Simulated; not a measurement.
Runs of the program on SiO2. It takes space group P6_422 (No. 181, hexagonal). The conventional cell has a = 5.061 Å, b = 5.061 Å, c = 5.541 Å, α = 90.00°, β = 90.00°, γ = 120.00°. Si (site symmetry 222) is surrounded by 4 O at 1.61 Å. O (site symmetry 2) has 2 Si at 1.61 Å as nearest neighbours. The cell comes from a database or a generator and needn't be the stable form of this composition.

```tsv
task	level	cell	cutoff (eV)	points for each segment of the path	gap on the mesh (eV)	pressure (GPa)	relaxed volume (Å³/atom)	largest force (eV/Å)
relaxation of cell and atoms	r2SCAN	relaxed	500	-	6.29	0.0	(a)	-
band structure	PBEsol	as given	420	10	5.62	2.4	-	(b)
relaxation of cell and atoms	PBEsol	relaxed	420	-	5.54	0.0	13.80	-
band structure	r2SCAN	as given	500	10	6.30	0.1	-	0.03
```

Alike in all rows: potentials or basis built-in PAW; no spin polarisation; k mesh 6 × 6 × 5; smearing fermi-dirac 0.05 eV.

Estimate the missing entries.

(a) 13.65; (b) 0.16.

Caveats: the PAW data sets come from PBE, with cores solved anew for the run's functional, which leaves a small shift of forces and pressure; odd divisions of the mesh miss points on the zone boundary, where band edges often lie, so the gap on the mesh can be too wide (some runs); the plane-wave basis is chosen anew once the cell has moved, so the energies of steps on either side of that aren't comparable (some runs).

A k mesh can miss the band edges.

Wall time of the runs with 9 atoms in the input: PBEsol cell relaxation, 12 s; r2SCAN band structure, 14 s; PBEsol band structure, 16 s; r2SCAN cell relaxation, 17 s. They ran on 4 threads of Arm Neoverse V2. Launch command: `dft run input.yaml --threads 4 --pin off --max-ram 11264MiB --backend cpu --events-out ev --progress --plain --runs-dir out`. This isn't a like-for-like benchmark. The hosts were shared, so the times are rough. The program was a development build.
